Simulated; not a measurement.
**CuF2: equation of state with LDA**

The system is CuF2.

```
Cu F
1.0
     3.74701    0.00000    0.00000
     0.00000    3.74701    0.00000
     0.00000    0.00000    3.60731
Cu F
1 2
Direct
  0.00000 0.00000 0.00000
  0.00000 0.50000 0.00000
  0.50000 0.00000 0.00000
```

The cell comes from a database or a generator and needn't be the stable form of this composition.

| Property | Result |
| --- | --- |
| Program | unnamed code |
| Task | equation of state |
| Functional | LDA |
| Potentials or basis | built-in PAW |
| Cutoff | 420 eV |
| Density cutoff | 1680 eV |
| k mesh | 7 × 7 × 7 |
| Occupations | fermi-dirac, width 0.05 eV |
| Spin | no spin polarisation |

```json
{
  "Equilibrium volume": "15.35 Å³/atom (rough: see the caveat)",
  "Bulk modulus at fixed shape and positions": "89 GPa (rough)"
}
```

Energy against volume, from the lowest point:
```tsv
volume (Å³/atom)	energy (meV/atom)
15.869	0.00
16.207	7.48
16.545	17.95
16.882	31.15
17.220	46.72
17.558	64.41
17.895	83.94
```

All runs of the series together: 9.4 s on 2 threads of Arm Neoverse V2, on a shared host.

Caveat: the minimum lies near or beyond the end of the volumes run; the cell was scaled at fixed shape and fractional positions, which overstates the stiffness of a crystal with free parameters, most of all of layers and chains; the run has no spin polarisation.
